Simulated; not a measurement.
## Y₂C: how the free axis answers a strain

Y₂C, R-3m, a = 3.607 Å, c = 18.418 Å. The structure is a Materials Project entry; whether it is the stable form wasn't checked. The program: PBE, PAW, 420 eV, Γ-centred 12×12×2 mesh on 9 atoms, Gaussian smearing 0.10 eV; no spin polarisation. Series: biaxial strain in the a-b plane, c and atoms relaxed; x is the strain in per cent. y is the change of c in per cent of 18.418 Å.

```
x (%) y (%)
 -6.0   2.58
 -4.0      ?
 -2.0   0.81
  0.0   0.00
  2.0  -0.81
  4.0  -1.69
  6.0  -2.63
```

Q: Fit y = c1 x + c2 x² to the other rows, say what c1 measures, and predict the missing y.

A: Least squares on the rows shown. y = −0.4295 x − 0.0004699 x². With no stress along c, c1 = −2C13/C33 = -0.429. With a term in x³ added, the coefficient of x becomes -0.4041, 6 % less, which shows how far this figure hangs on the form. At x = -4.0 the fit asked for gives 1.71 %. The run gave 1.68 %, so the fit is 0.03 % too high, within the rms miss on the fitted rows (0.04 %).

Wall-clock times with 9 atoms in the input, where recorded: PBE single point, 27 s; PBE cell relaxation (6 runs), 2.3 to 3.8 min each. They ran on one thread (processor not recorded). Each time covers all that its run computed. The program was a development build.
